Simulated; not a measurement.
input.yaml

```yaml
crystal:
  lattice:
    - [2.9955436884, 0.0, 0.0]
    - [-1.4977718443, 2.5942169323, 0.0]
    - [0.0, 0.0, 5.42513556]
  atoms:
    - { symbol: Nb, position: [0.3333333333, 0.6666666667, 0.25] }
    - { symbol: Nb, position: [0.6666666667, 0.3333333333, 0.75] }
    - { symbol: "N", position: [0.0, 0.0, -0.0383048094] }
    - { symbol: "N", position: [0.0, 0.0, 0.5383048094] }
basis:
  ecutwfc: 420
kpoints:
  mp_grid: { grid: [15, 15, 8] }
hamiltonian:
  xc: pbesol
scf:
  occupations: { method: gaussian, width: 0.1 }
output:
  forces: true
  stress: true
  eigenvalues: true
```

It can be run as
```bash
dft run input.yaml --threads 1 --pin off --backend cpu --events-out ev --progress --plain --runs-dir out  # memory cap (--max-ram) not shown
```

The calculation used an electronic-structure code, DFT PBEsol, scalar-relativistic, plane waves, PAW.

From the run's log, abridged:

```
Pseudopotentials: kind: paw
Pseudopotential: Nb, paw, valence charge 13, recommended cutoff 420 eV (normal)
Pseudopotential: N, paw, valence charge 5, recommended cutoff 420 eV (normal)
Functional definition: PBEsol
Crystal: 4 atoms, lattice volume = 42.159 Å³
Basis set: ecut = 420 eV, 823 PW (Γ), exchange–correlation on 48×48×80 points (8 copies of the dense FFT grid, shifted against one another)
Bands: 22, of which v1, the nominal top of the filled ones, is band 18 counted from 1 (17 counted from 0)
Symmetry: 12 space group operations
Space group: P-6m2 (ITA 187), of the structure as read, at distance tolerance 3.5e-5 Å
k-points: 135 of 1800 (time reversal used)
Initial density: superposition of atomic densities (neutral atoms: chi_scale 0, normalization atom), corrected by the library's trained network
Initial wavefunctions: pseudopotential atomic-orbital guess
Functional: x = pbesol(κ = 0.804, μ = 0.12345679), c = pbesol(β = 0.046)
SCF iter   1: F=—  HF=-9752.142776 eV  |F-HF|=—  |Δ(HF+E_count)|=         —  Δρ=2.01e-2  dr2=2.66e-1  ethr=1.77e-3  ⟨swp⟩=5.1  Hψ=13075  notcnv=0
SCF iter   2: F=—  HF=-9752.099590 eV  |F-HF|=—  |Δ(HF+E_count)|=   4.32e-2  Δρ=7.54e-3  dr2=4.02e-2  ethr=7.38e-4  ⟨swp⟩=2.0  Hψ=4439  notcnv=0  defer=2
SCF iter   3: F=—  HF=-9752.094136 eV  |F-HF|=—  |Δ(HF+E_count)|=   5.45e-3  Δρ=2.98e-3  dr2=4.30e-3  ethr=1.12e-4  ⟨swp⟩=1.4  Hψ=3058  notcnv=0  defer=2
SCF iter   4: F=—  HF=-9752.093164 eV  |F-HF|=—  |Δ(HF+E_count)|=   9.72e-4  Δρ=9.48e-4  dr2=6.95e-4  ethr=1.19e-5  ⟨swp⟩=2.1  Hψ=4008  notcnv=0  defer=2
SCF iter   5: F=—  HF=-9752.092996 eV  |F-HF|=—  |Δ(HF+E_count)|=   1.68e-4  Δρ=2.83e-4  dr2=4.07e-5  ethr=1.93e-6  ⟨swp⟩=2.6  Hψ=4389  notcnv=0  defer=2
SCF iter   6: F=—  HF=-9752.092969 eV  |F-HF|=—  |Δ(HF+E_count)|=   2.70e-5  Δρ=4.64e-5  dr2=6.71e-7  ethr=1.13e-7  ⟨swp⟩=2.3  Hψ=4433  notcnv=0  defer=2
SCF iter   7: F=-9752.092969 eV  HF=-9752.092969 eV  |F-HF|=2.80e-8  |Δ(HF+E_count)|=   1.22e-8  Δρ=9.08e-6  dr2=4.15e-8  ethr=2.78e-10  ⟨swp⟩=5.5  Hψ=12911  notcnv=0
SCF 1 converged in 7 iterations: F = -9752.092969 eV  dr2 = 4.15e-8
SCF converged after 7 iterations
Free energy (F): -9752.092969 eV
Harris-Foulkes:  -9752.092969 eV  (|F-HF|=2.80e-8)
Internal energy: -9752.087804 eV  (E = F + TS)
E sigma→0 (E₀):  -9752.090387 eV
Entropy (-TS):   -0.005166 eV (-1.291 meV/atom)
Fermi energy:    20.276023 eV
--- Per-component energies (eV) ---
  E_band       = -20.236750
  E_kinetic    = 1059.877143
  E_local      = -1482.940636  (includes V_loc(G=0)·N_el)
  E_nonlocal   = 331.375537
  E_hartree    = 454.230598
  E_xc         = -472.054184
  E_vxc        = -582.498323  (∫ρ·V_xc dr)
  E_paw        = -6279.580506  (= ΣΔE_a)
  E_vpaw       = -254.512570  (= ΣTr[D̂ρ^β])
  E_aug_tail   = 0.000202  (compensation charges beyond the density's cutoff)
  E_ewald      = -3363.429573
  E_core_change = 0.433616  (= ΣΔE_core)
  E_smearing   = -0.005166  (= −TS)
--- Forces (eV/Å), atoms counted from 1 ---
  atom   1  Nb     0.00000000     0.00000000     0.00000000
  atom   2  Nb     0.00000000     0.00000000     0.00000000
  atom   3  N      0.00000000     0.00000000     4.84117145
  atom   4  N      0.00000000     0.00000000    -4.84117145
--- Stress (GPa, compression-positive) ---
        1.591530       0.000000       0.000000
        0.000000       1.591530       0.000000
        0.000000       0.000000      16.292321
  P = ⅓ Tr σ = 6.4918 GPa (64.918 kbar)
--- Band table (eV; the first three rows and the last of 135) ---
  k-point 0: bands = ["-35.8113", "-35.4007", "-12.4782", "-11.5496", "-11.3727", "-11.3727", "-11.1209", "-11.1209", "2.6193", "5.7042", "11.0613", "14.3444", "14.3444", "15.8359", "15.8359", "17.2644", "18.0711", "19.1926", "19.1926", "20.4126", "20.4126", "21.4902"]
  k-point 1: bands = ["-35.8106", "-35.4015", "-12.4478", "-11.5851", "-11.3724", "-11.3724", "-11.1212", "-11.1212", "2.6893", "5.5761", "11.2444", "14.3478", "14.3478", "15.7637", "15.7637", "16.6707", "18.5251", "19.3423", "19.3423", "20.5190", "20.5190", "21.5267"]
  k-point 2: bands = ["-35.8087", "-35.4036", "-12.3618", "-11.6835", "-11.3715", "-11.3715", "-11.1220", "-11.1220", "2.8807", "5.2565", "11.7320", "14.3585", "14.3585", "15.6009", "15.6009", "15.7453", "19.0730", "19.7140", "19.7140", "20.8150", "20.8150", "21.6021"]
  k-point 134: bands = ["-35.6622", "-35.2341", "-12.1076", "-12.0916", "-12.0758", "-12.0619", "-11.6622", "-11.4895", "4.6257", "4.7024", "11.8434", "12.6814", "13.4074", "15.0796", "15.2603", "15.7113", "19.4729", "19.4841", "20.9674", "21.7251", "22.9182", "23.2346"]
```

Self-consistency was reached.

The PBEsol single point behind this (4 atoms in its input) took 9 s of wall time on one thread (processor not recorded). The program was a development build.
